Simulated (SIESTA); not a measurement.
The system is NiPt.

```
Pt Ni
1.0
     2.70994    0.00000    0.00000
     0.00000    2.70994    0.00000
     0.00000    0.00000    3.57832
Pt Ni
1 1
Cartesian
  0.0000 0.0000 0.0000
  1.3550 1.3550 1.7892
```

The cell comes from a database or a generator and needn't be the stable form of this composition.

```yaml
Program: SIESTA 5.4.2
Task: single point
Functional: PBE
Potentials_or_basis: PseudoDojo 0.4 standard (PBE files)
Basis: DZP (energy shift 0.003 Ry; two zetas on semicore shells)
Grid_cutoff: 800 Ry
Energy_shift: 0.003 Ry
k_mesh: 10 × 10 × 8
Occupations: fermi-dirac, width 0.05 eV
Spin: collinear spin, ferromagnetic start
Starting_moments: "[0.0, 1.0] μB"
```

On this cell: pressure 5.6 GPa; largest force under 0.003 eV/Å; net moment 1.15 μB per cell; site moments Pt +0.34; Ni +0.81 μB; band gap on the k mesh none (metal or under the smearing width).

The same run follows on a disturbed copy (atoms moved at random, drawn with an rms of 0.05 Å):

```
Pt Ni
1.0
     2.70994    0.00000    0.00000
     0.00000    2.70994    0.00000
     0.00000    0.00000    3.57832
Pt Ni
1 1
Direct
  0.99426 0.01155 0.00993
  0.49430 0.49069 0.50927
```

What does the disturbed cell give?

The energy (extrapolated to zero smearing) moves by +5.2 meV/atom; pressure 6.4 GPa; largest force 0.352 eV/Å; net moment 1.15 μB per cell; site moments Pt +0.34; Ni +0.81 μB; band gap on the k mesh none (metal or under the smearing width).

Forces in eV/Å, atoms in the order of the input:
```
Pt  -0.001 -0.351 -0.025
Ni  -0.001  0.350  0.024
```

Stress tensor (GPa, compression positive):
```
5.99 0.00 0.00
0.00 5.75 0.04
0.00 0.04 7.36
```

Caveats: short orbitals over semicore shells can move pressures by several GPa; the basis of atomic orbitals isn't converged, which shifts pressures, moduli and gaps.

Time and hardware: of two timed runs behind this (PBE single point; inputs of 2 atoms), the shorter took 3.4 min of wall time and the longer 3.7 min, on one thread of Intel Xeon Platinum 8175M (Skylake/Cascade Lake). Launch command of the longer: `siesta NiPt.fdf > NiPt.out 2>&1`. The hosts were shared with other jobs, which can slow a run.
